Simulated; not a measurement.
**MgTe (P6_3mc): PBEsol against LDA and r²SCAN**

```
Mg Te
1.0
     4.56267    0.00000    0.00000
    -2.28134    3.95139    0.00000
     0.00000    0.00000    7.40825
Mg Te
2 2
Direct
  0.33333 0.66667 0.00401
  0.66667 0.33333 0.50401
  0.33333 0.66667 0.38099
  0.66667 0.33333 0.88099
```

This cell (33.39 Å³ an atom) was relaxed by PAW under PBEsol, and each functional gets its own cell relaxed so. Quantity: harmonic phonons by finite displacements (no LO-TO term; negative means unstable), on a 1×1×1 q mesh.

Runs: (1) PBEsol, all-electron LAPW, scalar-relativistic; k mesh 6×6×4, fixed occupations, basis error target 1 meV/atom. (2) LDA, all-electron LAPW, scalar-relativistic; k mesh 6×6×4, fixed occupations, basis error target 1 meV/atom. (3) r²SCAN, all-electron LAPW, scalar-relativistic; k mesh 6×6×4, fixed occupations, basis error target 1 meV/atom.

Under PBEsol: highest mode = 260 cm⁻¹, lowest optical at Γ = 36.5 cm⁻¹.

Which way does LDA move the volume, and by how much?

a = 4.509, c = 7.337 Å, 32.30 Å³ an atom: 3.3 % smaller.

What does LDA give for these quantities?

```
           quantity     PBEsol        LDA     change
       highest mode   260 cm⁻¹   268 cm⁻¹       +3 %
lowest optical at Γ  36.5 cm⁻¹  36.5 cm⁻¹  under 1 %
```

Which way does r²SCAN move the volume, and by how much?

a = 4.577, c = 7.454 Å, 33.80 Å³ an atom: 1.2 % larger.

What does r²SCAN give for these quantities?

```tsv
quantity	PBEsol	r²SCAN	change
highest mode	260 cm⁻¹	265 cm⁻¹	+2 %
lowest optical at Γ	36.5 cm⁻¹	41.7 cm⁻¹	+14 %
```

Limits of these numbers: zone-boundary modes aren't tested.

Wall time of the runs, where recorded: PBEsol phonon run, 4.1 min on one thread of Arm Neoverse V2; LDA phonon run, 4.9 min on one thread of AMD EPYC 7R43 (Zen 3); r2SCAN phonon run, 5.9 min on one thread of Arm Neoverse V1. Launch command: `dft run input.yaml --threads 1 --pin off --max-ram 3072MiB --backend cpu --events-out ev --progress --plain --runs-dir out`. The times give a sense of scale, and aren't a controlled comparison. The hosts were shared with other jobs. The program was a development build.
